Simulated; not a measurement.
Method: DFT PBE, scalar-relativistic, plane waves, PAW. Settings: cutoff 420 eV, Γ-centred meshes spaced at most about 0.3 Å⁻¹, and about 0.25 Å⁻¹ or finer for metals (2π included), Gaussian smearing. No spin polarisation in the final relaxations.

Temperature and zero-point effects are left out. Lower structures may exist.

Task: Which of these relaxed structures of AlGaAs2 is the lowest in energy?
A.

```
Al Ga As
1.0
     2.85404    0.00000    0.00000
    -1.42702    2.47167    0.00000
     0.00000    0.00000   10.74678
Al Ga As
1 1 2
Direct
  0.00000 0.00000 0.50000
  0.00000 0.00000 0.00000
  0.00000 0.00000 0.74763
  0.00000 0.00000 0.25237
```

B.

```
Al Ga As
1.0
     3.89160    0.00000    0.00000
     0.00000    4.99674    0.00000
    -3.41207    0.00000   10.65763
Al Ga As
2 2 4
Cartesian
  -2.3435 1.2540 8.2756
  -0.6375 3.7427 2.9467
  0.6788 3.9685 9.0734
  2.3848 1.0283 3.7446
  -0.3525 2.4098 7.1778
  1.3535 2.5870 1.8490
  -1.2799 2.6632 10.1149
  0.4261 2.3335 4.7861
```

C.

```
Al Ga As
1.0
     2.02864    1.17124    6.62181
    -2.02864    1.17124    6.62181
     0.00000   -2.34247    6.62181
Al Ga As
1 1 2
Direct
  0.00026 0.00026 0.00026
  0.49986 0.49986 0.49986
  0.87532 0.87532 0.87532
  0.37455 0.37455 0.37455
```

D.

```
Al Ga As
1.0
     5.20532    0.00000    0.00000
     0.00000   10.66817    0.00000
     0.00000    0.00000    2.77308
Al Ga As
2 2 4
Direct
  0.25000 0.00000 0.24774
  0.75000 0.00000 0.75226
  0.25000 0.50000 0.24690
  0.75000 0.50000 0.75310
  0.75000 0.75353 0.90888
  0.25000 0.75353 0.09112
  0.25000 0.24647 0.09112
  0.75000 0.24647 0.90888
```

Result: C. It has Al and Ga ordered on zinc blende sites, space group R3m (No. 160); the next, B, with space group Pc (No. 7), lies 0.44 eV/atom higher. Counting As atoms around Al and Ga (those within 1.25 times the shortest such distance or 1.15 times the sum of covalent radii), the lowest has Al 4, Ga 4 and the next has Al 3, Ga 3. The next holds As–As pairs (shortest 2.52 Å); in the lowest the shortest As–As distance is 4.04 Å.

The R3m cell at 23.6 Å³/atom was relaxed from a Materials Project cell. Cells relaxed within their symmetry can be saddle points. The Pmma cell of AlGaAs2 came from shaking the P6/mmm one. Some types were kept out of the candidates beforehand, so the set may lack a known form.

Time and hardware: 4 of the runs behind this (PBE cell relaxation; inputs of 4 to 8 atoms) took 40 s to 4.3 min of wall time each, on one thread of Intel Xeon Platinum 8559C (Emerald Rapids). Launch command: `dft run input.yaml --threads 1 --pin off --max-ram 2560MiB --backend cpu --events-out ev --progress --plain --runs-dir out`. The hosts were shared, and the program was a development build.
